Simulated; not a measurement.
# SrGa2: trial inputs, part 2 of 2

Aim: change settings of a sound input for SrGa2 at random, sound and unsound, see how each run ends, and step back from each failure until it runs.

DFT PBE, scalar-relativistic, plane waves, PAW for the reference; the trials change it, as their inputs show. Earlier steps stand in the parts before.

These settings were drawn at random to show what each does; none of the numbers is a converged property of the crystal.

The input of step 2, to which the differences refer:

```yaml
crystal:
  lattice:
    - [4.3078587094, 0.0, 0.0]
    - [-2.1539293547, 3.7307150782, 0.0]
    - [0.0, 0.0, 4.80054429]
  atoms:
    - { symbol: Sr, position: [0.0, 0.0, 0.0] }
    - { symbol: Ga, position: [0.33333333, 0.66666667, 0.5] }
    - { symbol: Ga, position: [0.66666667, 0.33333333, 0.5] }
basis:
  ecutwfc: 420
kpoints:
  mp_grid: { grid: [6, 6, 4] }
hamiltonian:
  xc: pbe
scf:
  occupations: { method: gaussian, width: 0.1 }
output:
  forces: true
  stress: true
  eigenvalues: true
```

## (7) Trial 3, with the wavefunction cutoff set back

input.yaml

```yaml
crystal:
  lattice:
    - [4.3078587094, 0.0, 0.0]
    - [-2.1539293547, 3.7307150782, 0.0]
    - [0.0, 0.0, 4.80054429]
  atoms:
    - { symbol: Sr, position: [0.0, 0.0, 0.0] }
    - { symbol: Ga, position: [0.3333333333, 0.6666666667, 0.5] }
    - { symbol: Ga, position: [0.6666666667, 0.3333333333, 0.5] }
basis:
  ecutwfc: 420
kpoints:
  mp_grid: { grid: [6, 6, 4] }
hamiltonian:
  xc: pbe
scf:
  occupations: { method: tetrahedron }
  max_iter: 81
output:
  forces: true
  stress: true
  eigenvalues: true
```

The run is started by

```
$ dft run input.yaml --threads 1 --pin off --max-ram 1331MiB --backend cpu --events-out ev --progress --plain --runs-dir out
```

Standard output, cut to the lines that bear on the results:

```text
Warning: output.forces, output.stress, relax.cell or npt_langevin: where a Kohn–Sham band that disperses or a degenerate level is filled in part under the method tetrahedron, the forces or the stress that this run publishes need not agree with its energy (scf.occupations.method in the [...]
Warning: RAYON_NUM_THREADS=1 ignored (pool sized by the plan → 1); use --threads N
band count auto-derived: 23 (N_el = 36.0; filled up to band 18; 22 by the electrons, moments and atoms)
[...]
Pseudopotentials: kind: paw
Pseudopotential: Sr, paw, valence charge 10, recommended cutoff 420 eV (normal), Sr.paw
Pseudopotential: Ga, paw, valence charge 13, recommended cutoff 420 eV (normal), Ga.paw
Functional definition: PBE
[...]
Crystal: 3 atoms, lattice volume = 77.151 Å³
Basis set: ecut = 420 eV, 1499 PW (Γ), exchange–correlation on 60×60×72 points (8 copies of the dense FFT grid, shifted against one another)
Bands: 23, of which v1, the nominal top of the filled ones, is band 18 counted from 1 (17 counted from 0)
Symmetry: 24 space group operations
[...]
SCF iter   9: F=-11111.727708 eV  HF=-11111.727708 eV  |F-HF|=2.31e-9  |Δ(HF+E_count)|=   2.47e-5  Δρ=1.53e-6  dr2=3.09e-9  ethr=2.78e-10  ⟨swp⟩=6.0  Hψ=1961  notcnv=0
[...]
SCF converged after 9 iterations
Stability not checked: this state was not tested for a lower state beside it, because cold or Methfessel-Paxton smearing, or corrected tetrahedra, fill the levels in a way that the test cannot read (fill_not_monotonic; see scf.lower_state_search)
Free energy (F): -11111.727708 eV
[...]
E sigma→0 (E₀):  -11111.727708 eV
Entropy (-TS):   -0.003081 eV (-1.027 meV/atom)
Fermi energy:    8.105938 eV
[...]
--- Forces (eV/Å), atoms counted from 1 ---
  atom   1  Sr    -0.00000000     0.00000000     0.00000000
  atom   2  Ga     0.00000000    -0.00000000    -0.00000000
  atom   3  Ga     0.00000000     0.00000000     0.00000000
[...]
--- Stress (GPa, compression-positive) ---
        1.723524      -0.000000       0.000000
       -0.000000       1.723524       0.000000
        0.000000       0.000000       0.130503
  P = ⅓ Tr σ = 1.1925 GPa (11.925 kbar)
--- Band table (eV; the first three rows and the last of 21) ---
[... band rows left out ...]
[...]
```

Run time: 5.1 s. Hardware: 1 thread of an x86-64 CPU, shared host; peak memory 0.35 GiB.

The run converges in 9 SCF iterations on 21 irreducible k-points: energy 1.49 meV per atom below the reference, pressure 1.19 GPa, no gap on the mesh. It warns that forces and stress under tetrahedra may miss the energy's slope.

## (8) Trial 4

input.yaml

```yaml
crystal:
  lattice:
    - [4.3078587094, 0.0, 0.0]
    - [-2.1539293547, 3.7307150782, 0.0]
    - [0.0, 0.0, 4.80054429]
  atoms:
    - { symbol: Sr, position: [0.0, 0.0, 0.0] }
    - { symbol: Ga, position: [0.3333333333, 0.6666666667, 0.5] }
    - { symbol: Ga, position: [0.6666666667, 0.3333333333, 0.5] }
basis:
  ecutwfc: 420
kpoints:
  mp_grid: { grid: [1, 2, 1] }
hamiltonian:
  xc: pbe
scf:
  occupations: { method: gaussian, width: "0.1 eV/atom" }
  n_extra_bands: 20
  max_iter: 71
output:
  forces: true
  stress: true
  eigenvalues: true
  dos: {}
accuracy: high
```

The run is started by

```
$ dft run input.yaml --threads 1 --pin off --max-ram 1331MiB --backend cpu --events-out ev --progress --plain --runs-dir out
```

Standard output:

```text
Error: YAML parse error: error: line 17 column 43: unknown unit factor `eV/atom`
  --> <input>:17:43
   |
15 |   xc: pbe
16 | scf:
17 |   occupations: { method: gaussian, width: "0.1 eV/atom" }
   |                                           ^ unknown unit factor `eV/atom`
18 |   n_extra_bands: 20
19 |   max_iter: 71
   |
```

It took 0.05 s on 1 thread, shared host; peak memory 0.05 GiB.

The program refuses the input.

## (9) Trial 4, with the occupations set back

Changes to input.yaml since step 8:

```diff
@@ -16,3 +16,3 @@
 scf:
-  occupations: { method: gaussian, width: "0.1 eV/atom" }
+  occupations: { method: gaussian, width: 0.1 }
   n_extra_bands: 20
```

The run is started by

```
$ dft run input.yaml --threads 1 --pin off --max-ram 1331MiB --backend cpu --events-out ev --progress --plain --runs-dir out
```

Standard output, cut to the lines that bear on the results:

```text
Warning: crystal.symmetry: narrowed to the stabiliser of the k-point mesh — unitary ops 24 → 8; excluded 16 operations that carry a point of the 1×2×1 mesh (shift [0, 0, 0]) off the mesh (the run samples exactly the mesh kpoints.mp_grid names, as under crystal.symmetry.detect: false, and [...]
Warning: RAYON_NUM_THREADS=1 ignored (pool sized by the plan → 1); use --threads N
scf.n_extra_bands = 20 over 18 filled bands (N_el = 36.0): the run solves 38 bands
[...]
Pseudopotentials: kind: paw
Pseudopotential: Sr, paw, valence charge 10, recommended cutoff 420 eV (normal), Sr.paw
Pseudopotential: Ga, paw, valence charge 13, recommended cutoff 420 eV (normal), Ga.paw
Functional definition: PBE
[...]
Crystal: 3 atoms, lattice volume = 77.151 Å³
Basis set: ecut = 420 eV, 1499 PW (Γ), exchange–correlation on 72×72×80 points (8 copies of the dense FFT grid, shifted against one another)
Bands: 38, of which v1, the nominal top of the filled ones, is band 18 counted from 1 (17 counted from 0)
Symmetry: 8 space group operations
k-points: 2
[...]
SCF iter   1: F=—  HF=-11106.789305 eV  |F-HF|=—  |Δ(HF+E_count)|=         —  Δρ=1.85e-2  dr2=2.31e-1  ethr=1.77e-3  ⟨swp⟩=6.0  Hψ=378  notcnv=0  defer=13
[...]
SCF iter  12: F=-11106.822530 eV  HF=-11106.822530 eV  |F-HF|=0.00e0  |Δ(HF+E_count)|=  6.37e-11  Δρ=9.57e-8  dr2=1.22e-11  ethr=1.00e-12  ⟨swp⟩=5.5  Hψ=238  notcnv=0
[...]
SCF converged after 12 iterations
Free energy (F): -11106.822530 eV
[...]
E sigma→0 (E₀):  -11106.804618 eV
Entropy (-TS):   -0.035824 eV (-11.941 meV/atom)
Fermi energy:    8.554988 eV
[...]
--- Forces (eV/Å), atoms counted from 1 ---
  atom   1  Sr    -0.00000000     0.00000000     0.00000000
  atom   2  Ga    -0.00000000    -0.95166960    -0.00000000
  atom   3  Ga     0.00000000     0.95166960     0.00000000
[...]
--- Stress (GPa, compression-positive) ---
        4.549278      -0.000000      -0.000000
       -0.000000       0.047552      -0.000000
       -0.000000      -0.000000       2.185215
  P = ⅓ Tr σ = 2.2607 GPa (22.607 kbar)
--- Band table (eV) ---
[...]
```

It took 4.5 s on 1 thread of an x86-64 CPU, shared host; peak memory 0.32 GiB.

The run converges in 12 SCF iterations on 2 irreducible k-points: energy 1.64 eV per atom above the reference, pressure 2.26 GPa, largest force 0.952 eV/Å, gap between the k-points 0.14 eV. It warns that the mesh lowers the symmetry.

## (10) Trial 5

input.yaml

```yaml
crystal:
  lattice:
    - [4.3078587094, 0.0, 0.0]
    - [-2.1539293547, 3.7307150782, 0.0]
    - [0.0, 0.0, 4.80054429]
  atoms:
    - { symbol: Sr, position: [0.0, 0.0, 0.0] }
    - { symbol: Ga, position: [0.3333333333, 0.6666666667, 0.5] }
    - { symbol: Ga, position: [0.6666666667, 0.3333333333, 0.5] }
basis:
  ecutwfc: 420
kpoints:
  mp_grid: { grid: [6, 6, 4] }
hamiltonian:
  xc: revpbe
scf:
  occupations: { method: gaussian, width: 0.1 }
  max_iter: 80
  convergence: { dr2_threshold: "1e-10 eV" }
output:
  forces: false
  stress: false
  eigenvalues: true
```

The run is started by

```
$ dft run input.yaml --threads 1 --pin off --max-ram 1331MiB --backend cpu --events-out ev --progress --plain --runs-dir out
```

Standard output, cut to the lines that bear on the results:

```text
[...]
SCF converged after 10 iterations
Free energy (F): -11124.469097 eV
[...]
E sigma→0 (E₀):  -11124.463107 eV
Entropy (-TS):   -0.011981 eV (-3.994 meV/atom)
Fermi energy:    8.163517 eV
[...]
--- Band table (eV; the first three rows and the last of 21) ---
  k-point 0: bands = ["-27.2482", "-9.2780", "-9.2197", "-9.2197", "-6.4099", "-6.3190", "-6.3190", "-6.3024", "-6.3024", "-6.1454", "-6.1454", "-6.0761", "-6.0761", "-6.0460", "-0.7345", "7.4324", "8.4048", "8.4048", "8.5950", "9.3814", "12.4052", "12.4052"]
[...]
```

Run time: 4.8 s. Hardware: 1 thread of an x86-64 CPU, shared host; peak memory 0.34 GiB.

The run converges in 10 SCF iterations on 21 irreducible k-points: no gap on the mesh.

## (11) Trial 6

input.yaml

```yaml
crystal:
  lattice:
    - [4.3078587094, 0.0, 0.0]
    - [-2.1539293547, 3.7307150782, 0.0]
    - [0.0, 0.0, 4.80054429]
  atoms:
    - { symbol: Sr, position: [0.0, 0.0, 0.0] }
    - { symbol: Ga, position: [0.3333333333, 0.6666666667, 0.5] }
    - { symbol: Ga, position: [0.6666666667, 0.3333333333, 0.5] }
basis:
  ecutwfc: "23 Ha"
kpoints:
  mp_grid: { grid: [3, 3, 2] }
hamiltonian:
  xc: pbe
  dispersion: d3bj
scf:
  occupations: { method: fermi_dirac, width: 0.024 }
  mixing: { ndim: 4 }
  initial_density: { chi_scale: 0, normalization: atom }
  convergence: { dr2_threshold: "1e-10 eV" }
  max_iter: 93
output:
  forces: true
  stress: true
  eigenvalues: true
```

The run is started by

```
$ dft run input.yaml --threads 1 --pin off --max-ram 1331MiB --backend cpu --events-out ev --progress --plain --runs-dir out
```

Standard output, cut to the lines that bear on the results:

```text
Warning: RAYON_NUM_THREADS=1 ignored (pool sized by the plan → 1); use --threads N
[...]
Pseudopotentials: kind: paw
Pseudopotential: Sr, paw, valence charge 10, recommended cutoff 420 eV (normal), Sr.paw
Pseudopotential: Ga, paw, valence charge 13, recommended cutoff 420 eV (normal), Ga.paw
Functional definition: PBE
[...]
Crystal: 3 atoms, lattice volume = 77.151 Å³
Basis set: ecut = 625.861883657724 eV, 2749 PW (Γ), exchange–correlation on 72×72×80 points (8 copies of the dense FFT grid, shifted against one another)
Bands: 22, of which v1, the nominal top of the filled ones, is band 18 counted from 1 (17 counted from 0)
Symmetry: 24 space group operations
Space group: P6/mmm (ITA 191), of the structure as read, at distance tolerance 4.3e-5 Å
k-points: 6 of 18
[...]
SCF iter   1: F=—  HF=-11112.191559 eV  |F-HF|=—  |Δ(HF+E_count)|=         —  Δρ=2.69e-2  dr2=6.52e-1  ethr=3.10e-3  ⟨swp⟩=7.5  Hψ=745  notcnv=0
[...]
the search or the solves at the SCF's close seem to have found levels that the self-consistency loop had missed (the run counts 1). By its estimate they hold under 1e-12 electrons; where the run keeps them, the occupations were computed again with them
[...]
SCF converged after 13 iterations
Free energy (F): -11112.078363 eV
[...]
E sigma→0 (E₀):  -11112.073059 eV
Entropy (-TS):   -0.010608 eV (-3.536 meV/atom)
Fermi energy:    8.528023 eV
[...]
--- Forces (eV/Å), atoms counted from 1 ---
  atom   1  Sr    -0.00000000     0.00000000     0.00000000
  atom   2  Ga     0.00000000    -0.00000000     0.00000000
  atom   3  Ga     0.00000000     0.00000000    -0.00000000
[...]
--- Stress (GPa, compression-positive) ---
       -0.903400       0.000000      -0.000000
        0.000000      -0.903400      -0.000000
       -0.000000      -0.000000      -1.675100
  P = ⅓ Tr σ = -1.1606 GPa (-11.606 kbar)
--- Band table (eV; the first three rows and the last of 6) ---
[... band rows left out ...]
[...]
```

It took 5.7 s on 1 thread of an x86-64 CPU, shared host; peak memory 0.34 GiB.

The run converges in 13 SCF iterations on 6 irreducible k-points: pressure -1.16 GPa, no gap on the mesh.

## (12) Results

This closing draws on all 2 parts.

| trial | keys drawn | first outcome | set back | last run, energy against the reference (per atom) | its CPU time |
| --- | --- | --- | --- | --- | --- |
| 1 | the wavefunction cutoff, the k-points, the spin settings | converged | none | 220 meV | 8.3 s |
| 2 | the Hubbard term, the k-points | converged | none | n/a | 3.9 s |
| 3 | the wavefunction cutoff, the occupations, the solver | refused | the solver, the wavefunction cutoff | -1.49 meV | 4.5 s |
| 4 | the band count, the k-points, the occupations, the task, the grid and accuracy keys | refused | the occupations | 1.64 eV | 2.5 s |
| 5 | the SCF limits, the outputs asked, the functional | converged | none | n/a | 4.2 s |
| 6 | the dispersion correction, the wavefunction cutoff, the SCF limits, the k-points, the mixing, the occupations | converged | none | n/a | 4.3 s |

Of the 6 drawn inputs in this table 4 converged at once. Energies (at zero smearing) are compared only where functional, U, dispersion, potentials, charge, fields and number of atoms are the reference's. Settings here are deliberately varied, not converged.
